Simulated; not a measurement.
Input and command of a calculation (plane waves; scalar-relativistic PAW potentials unless the input names others):

```yaml
crystal:
  lattice:
    - [4.2679810312, 0.0, 0.0]
    - [-2.1339905156, 3.6961799959, 0.0]
    - [0.0, 0.0, 5.1542359474]
  atoms:
    - { symbol: Sr, position: [0.0, 0.0, 0.0043887737] }
    - { symbol: Ga, position: [0.6666666667, 0.3333333333, 0.5593622677] }
    - { symbol: Ge, position: [0.3333333333, 0.6666666667, 0.4421824615] }
    - { symbol: H, position: [0.6666666667, 0.3333333333, 0.8983664971] }
kpoints:
  mp_grid: { grid: [3, 3, 2] }
hamiltonian:
  xc: r2scan
scf:
  occupations: { method: gaussian, width: 0.02 }
output:
  forces: true
  eigenvalues: true
  stress: true
accuracy: medium
```

```bash
dft run input.yaml --threads 1 --pin off --max-ram 2560MiB --backend cpu --events-out ev --progress --plain --runs-dir out
```

Abridged log:
```
Basis set: ecut = 500 eV, 2077 PW (Γ), exchange–correlation on 128×128×160 points (64 copies of the dense FFT grid, shifted against one another)
Bands: 23, of which v1, the nominal top of the filled ones, is band 19 counted from 1 (18 counted from 0)
Symmetry: 6 space group operations
k-points: 6 of 18 (time reversal used)
SCF iter   1: F=—  HF=-11666.145792 eV  |F-HF|=—  |Δ(HF+E_count)|=         —  Δρ=8.20e-3  dr2=4.74e-2  dr2_τ=1.00e-2  ethr=1.77e-3  ⟨swp⟩=7.8  Hψ=773  notcnv=0
SCF iter   2: F=—  HF=-11666.193630 eV  |F-HF|=—  |Δ(HF+E_count)|=   4.78e-2  Δρ=3.12e-3  dr2=8.51e-3  dr2_τ=2.50e-4  ethr=1.25e-4  ⟨swp⟩=3.0  Hψ=337  notcnv=0
SCF iter   3: F=—  HF=-11666.192773 eV  |F-HF|=—  |Δ(HF+E_count)|=   8.57e-4  Δρ=2.02e-3  dr2=2.68e-3  dr2_τ=8.42e-5  ethr=2.24e-5  ⟨swp⟩=3.0  Hψ=229  notcnv=0
SCF iter   4: F=—  HF=-11666.192772 eV  |F-HF|=—  |Δ(HF+E_count)|=   1.19e-6  Δρ=3.53e-4  dr2=5.89e-5  dr2_τ=3.54e-6  ethr=7.06e-6  ⟨swp⟩=3.7  Hψ=281  notcnv=0
SCF iter   5: F=—  HF=-11666.192782 eV  |F-HF|=—  |Δ(HF+E_count)|=   9.68e-6  Δρ=1.53e-4  dr2=1.60e-5  dr2_τ=5.76e-7  ethr=1.55e-7  ⟨swp⟩=2.0  Hψ=246  notcnv=0
SCF iter   6: F=—  HF=-11666.192786 eV  |F-HF|=—  |Δ(HF+E_count)|=   3.61e-6  Δρ=6.82e-5  dr2=3.24e-6  dr2_τ=1.14e-7  ethr=4.20e-8  ⟨swp⟩=2.0  Hψ=246  notcnv=0
SCF iter   7: F=—  HF=-11666.192787 eV  |F-HF|=—  |Δ(HF+E_count)|=   1.54e-6  Δρ=1.94e-5  dr2=2.72e-7  dr2_τ=6.68e-9  ethr=8.53e-9  ⟨swp⟩=3.0  Hψ=254  notcnv=0
SCF iter   8: F=-11666.192787 eV  HF=-11666.192787 eV  |F-HF|=2.02e-9  |Δ(HF+E_count)|=   1.55e-7  Δρ=2.21e-6  dr2=4.16e-9  dr2_τ=1.62e-10  ethr=2.63e-10  ⟨swp⟩=6.0  Hψ=650  notcnv=0
SCF 1 converged in 8 iterations: F = -11666.192787 eV  dr2 = 4.16e-9
SCF converged after 8 iterations
Free energy (F): -11666.192787 eV
Harris-Foulkes:  -11666.192787 eV  (|F-HF|=2.02e-9)
Internal energy: -11666.192787 eV  (E = F + TS)
E sigma→0 (E₀):  -11666.192787 eV
Fermi energy:    8.331050 eV
--- Forces (eV/Å), atoms counted from 1 ---
  atom   1  Sr     0.00000000     0.00000000     0.02495159
  atom   2  Ga     0.00000000     0.00000000     0.06083133
  atom   3  Ge     0.00000000     0.00000000    -0.07855407
  atom   4  H      0.00000000     0.00000000    -0.00720733
--- Stress (GPa, compression-positive) ---
       -2.645700       0.000000       0.000000
        0.000000      -2.645700       0.000000
        0.000000       0.000000      -2.890576
  P = ⅓ Tr σ = -2.7273 GPa (-27.273 kbar)
```

Apart from outputs, empty bands and the relaxation, which only the reference makes, the input differs from a reference run on usual settings in accuracy: not typed → "medium"; kpoints.mp_grid.grid: [9, 9, 6] → [3, 3, 2]; basis.ecutwfc: 500 → not typed. The reference, at the same geometry, ended its own course with pressure -2.60 GPa, largest force 0.004 eV/Å, gap on the mesh 0.71 eV. This run converged in 8 SCF iterations with an energy at zero smearing 89.95 meV/atom above the reference's, pressure -2.73 GPa, largest force 0.079 eV/Å, gap on the mesh 0.72 eV. Its k mesh is looser than usual, and the result moved.

It took 5 s on 1 thread of Arm Neoverse V2, with other jobs on the host, peak memory 0.47 GiB.